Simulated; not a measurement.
## BiClO: experiment and calculation

**Experimental background.**

A printed reference work, data compilation reports, for a bulk crystal of BiClO: lattice constant a 3.883 Å; lattice constant c 7.347 Å.

The results are compared with them further down.

All numbers below come from DFT r2SCAN, scalar-relativistic, plane waves, PAW.

Plane waves to 500 eV, a k mesh through Γ of 6×6×4 on the computed 6-atom cell and Gaussian smearing (0.02 eV); no spin polarisation.

Relaxed structure, symmetry kept:

```
Bi Cl O
1.0
     3.89384    0.00000    0.00000
     0.00000    3.89384    0.00000
     0.00000    0.00000    7.57941
Bi Cl O
2 2 2
Direct
  0.50000 0.00000 0.33427
  0.00000 0.50000 0.66573
  0.00000 0.50000 0.15537
  0.50000 0.00000 0.84463
  0.00000 0.00000 0.50000
  0.50000 0.50000 0.50000
```

```
Space group                                                                                                                                 : P4/nmm (No. 129)
Volume per atom                                                                                                                             : 19.15 Å³
Formation energy from the elements' standard states (uncorrected)                                                                           : -1.415 eV/atom
Generalised Kohn–Sham band gap                                                                                                              : 2.99 eV, indirect from (0.000, 0.417, -0.500) to Z
Löwdin character of the top 1 eV of the valence band                                                                                        : Cl 3p 61 %, O 2p 29 %
Löwdin character of the lowest 1 eV of the conduction band                                                                                  : Bi 6p 74 %, O 2s 10 %
Electron masses at the edge by Cartesian direction of the standard setting (m_e; degenerate bands sorted by energy; no spin-orbit coupling) : x: 0.29; y: 0.29; z: 0.71
Hole masses at the edge by Cartesian direction of the standard setting (m_e; degenerate bands sorted by energy; no spin-orbit coupling)     : x: 0.61; y: 0.91; z: 5.2
Electronic dielectric constant xx, yy, zz of the standard setting (independent particles)                                                   : 6.0, 6.0, 5.1
Bader charges (e)                                                                                                                           : Bi (2 in the cell) 1.94, Cl (2 in the cell) -0.70, O (2 in the cell) -1.24
```

Spin-orbit coupling is left out, which matters for the bands of heavy elements.

A measured lattice constant a of BiClO is 3.883 Å (a printed reference work, data compilation); the calculated 3.894 Å misses it by +0.3 %. Measured lattice constant c of BiClO: 7.347 Å (a printed reference work, data compilation). This calculation gives 7.579 Å (+3.2 %). The calculation is for 0 K without zero-point motion.

Cost: 12 runs of about 36 core-minutes in all, on Intel Xeon Processor @ 2.50GHz (Skylake/Cascade Lake) (shared hosts).